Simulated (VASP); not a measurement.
Runs of VASP 6.6.1 on NbRh. Symmetry: P4/mmm, No. 123, tetragonal system. Conventional cell: a = 2.842 Å, b = 2.842 Å, c = 3.809 Å, α = 90.00°, β = 90.00°, γ = 90.00°. Around Rh (site symmetry 4/mmm) lie 8 Nb at 2.77 Å and 4 Rh at 2.84 Å. Nb (site symmetry 4/mmm) has 8 Rh at 2.77 Å and 4 Nb at 2.84 Å as nearest neighbours. 

```csv
level,gap on the mesh (eV),pressure (GPa),relaxed volume (Å³/atom)
optPBE-vdW,none,0.0,15.94
optB86b-vdW,none,0.1,(a)
BEEF-vdW,none,0.0,15.98
vdW-DF2,none,0.0,(b)
optB88-vdW,none,0.0,15.80
```

Alike in all rows: task relaxation of cell and atoms; potentials or basis VASP PAW PBE potentials, release 64 (Rh_pv, Nb_sv); no spin polarisation; cell relaxed; k mesh 9 × 9 × 7; cutoff (eV) 600; smearing fermi-dirac 0.05 eV.

Question: Fill in the values left out.

Answer: (a) 15.54; (b) 17.00.

Caveats: the PAW data sets were made with another functional, which shifts forces and pressure a little; the volume moved by +10 % from the deposited cell, more than functionals usually miss (some runs).

A k mesh can miss the band edges, and the runs leave out spin-orbit coupling on Nb, Rh.

A gap of «none» marks a metal or a gap under the smearing width.

Wall-clock times with 2 atoms in the input: BEEF-vdW cell relaxation, 2.1 min; optB88-vdW cell relaxation, 2.1 min; optB86b-vdW cell relaxation, 3.3 min; vdW-DF2 cell relaxation, 3.3 min; optPBE-vdW cell relaxation, 4.5 min. They ran on one MPI rank of Intel Xeon 6975P-C (Granite Rapids). Each time covers all that its run computed. The hosts were shared with other jobs.
